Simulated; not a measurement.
All numbers below come from an electronic-structure code, DFT PBE, scalar-relativistic, plane waves, PAW. All cells share a 420 eV cutoff and Γ-centred k meshes spaced at most about 0.3 Å⁻¹ (2π included). No spin polarisation.

Each guess is relaxed in cell and atoms at zero pressure, on a coarse mesh first where it starts far from rest and then on a converged one. The steps can't lower the symmetry of the start, but it can rise. Energies are static (0 K, no zero-point motion).

Two unrelaxed guesses for SnCl2:

A.

```cif
data_structure
_symmetry_space_group_name_H-M 'P-42_1m'
_symmetry_Int_Tables_number 113
_cell_length_a 6.4156
_cell_length_b 6.4156
_cell_length_c 5.0240
_cell_angle_alpha 90.000
_cell_angle_beta 90.000
_cell_angle_gamma 90.000
_cell_volume 206.79
loop_
_atom_site_label
_atom_site_type_symbol
_atom_site_symmetry_multiplicity
_atom_site_Wyckoff_symbol
_atom_site_fract_x
_atom_site_fract_y
_atom_site_fract_z
_atom_site_occupancy
Sn1 Sn 2 b 0.00000 0.00000 0.50000 1
Cl1 Cl 4 e 0.24257 0.74257 0.29265 1
```

B.

```cif
data_structure
_symmetry_space_group_name_H-M 'P4/mmm'
_symmetry_Int_Tables_number 123
_cell_length_a 4.5701
_cell_length_b 4.5701
_cell_length_c 4.3232
_cell_angle_alpha 90.000
_cell_angle_beta 90.000
_cell_angle_gamma 90.000
_cell_volume 90.29
loop_
_atom_site_label
_atom_site_type_symbol
_atom_site_symmetry_multiplicity
_atom_site_Wyckoff_symbol
_atom_site_fract_x
_atom_site_fract_y
_atom_site_fract_z
_atom_site_occupancy
Sn1 Sn 1 a 0.00000 0.00000 0.00000 1
Cl1 Cl 2 h 0.50000 0.50000 0.25517 1
```

Task: Where do they end, and which end is lower?

Result: A ends lower, by 53 meV/atom. A: P-42_1m at 34.5 Å³/atom → P-42_1m at 31.3 Å³/atom; B: P4/mmm at 30.1 Å³/atom → P4/mmm at 33.1 Å³/atom. Counting Cl atoms around Sn (those within 1.25 times the shortest such distance or 1.15 times the sum of covalent radii, 1.27 where that leaves under three; the shortest distance is added where it exceeds 1.18 times the sum of covalent radii), the end of A has Sn 4 and the end of B has Sn 8 from 3.0 Å. End of A. Conventional cell: a = 6.818 Å, c = 4.047 Å. Around Sn lie 4 Cl at 2.77 Å; Cl has 2 Sn at 2.77 Å. End of B. Conventional cell: a = 3.616 Å, c = 7.604 Å. Around Sn lie 8 Cl at 3.03 Å and 4 Sn at 3.62 Å; around Cl lie 4 Sn at 3.03 Å, 1 Cl at 3.25 Å and 4 Cl at 3.62 Å.

Ends held by symmetry can be saddle points. Neither end is the lowest form computed: that has space group Pnma (No. 62), is reached from a cell as deposited in COD and lies 125 meV/atom below the better end. No dispersion correction is applied, so the spacing and binding between layers, chains or molecules are poorly described (P-42_1m, P4/mmm), and this can change margins and order among such cells. Some structure types and database cells were kept out of the candidates from the start, so a known form may be missing.
